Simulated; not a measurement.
**In3GaN4: Electric field gradients**

The cell is a Materials Project structure (computed, not necessarily an observed phase).

Space group P6_3mc (No. 186); a = 6.9715, c = 5.6681 Å, γ = 120.00°.

```
site  Wyckoff  site symmetry       x       y       z
  In       6c            .m.  0.1696  0.8304  0.4991
  Ga       2b            3m.  0.6667  0.3333  0.4994
  N9       6c            .m.  0.1770  0.8230  0.8858
 N12       2b            3m.  0.6667  0.3333  0.8461
```

One atom of each set is listed.

All values are calculated (DFT, r2SCAN, plane waves and PAW (field gradients read without the response of the frozen cores, which leaves them typically 4 to 6 % off), scalar-relativistic, 500 eV cutoff, Γ-centred 6×6×6 k-points, Fermi–Dirac smearing 0.05 eV), not measured.

V_zz is the principal component of the electric field gradient with the largest magnitude, η = (V_xx − V_yy)/V_zz and C_Q = eQV_zz/h.

In-113: I = 9/2, Q = 761.0 mb; ⁷¹Ga: I = 3/2, Q = 107.0 mb; ¹⁴N: I = 1, Q = 20.44 mb. Quadrupole moments are those of Pyykkö's year-2017 table.

```
site  atoms                     first shell  V_xx, V_yy, V_zz (10²¹ V/m²)     η  C_Q (MHz)
  In      6              4 N at 2.16–2.19 Å            -1.20, -1.92, 3.12  0.23       57.4
  Ga      2              4 N at 1.97–2.00 Å             0.37, 0.37, -0.74  0.00      -1.91
  N9      6  1 Ga at 2.00 Å, 3 In at 2.19 Å            -0.23, -0.62, 0.85  0.47      0.419
 N12      2  1 Ga at 1.97 Å, 3 In at 2.16 Å            -0.49, -0.49, 0.97  0.00      0.480
```

An axis of threefold or higher order runs through Ga and N12, so V_zz lies along it and η is zero.

At this cell the principal stresses reach 5 GPa in size with r2SCAN, which can matter for small gradients. Without spin–orbit coupling (the program notes it for In) the gradients can shift by some per cent, and by up to a factor of two, as the program warns. With a gap of 0.3 eV under a smearing of 0.05 eV the band edges are partly filled, so small gradients can hang on the smearing and the k-mesh.

The run behind this (16 atoms in its input) took 40 s on one thread of AMD EPYC 9R45 (Zen 5), with a peak memory of 1.2 GiB. Launch command: `dft run input.yaml --threads 1 --pin off --max-ram 3072MiB --backend cpu --events-out ev --progress --plain --runs-dir out`. The host was shared with other jobs. The program was a development build.
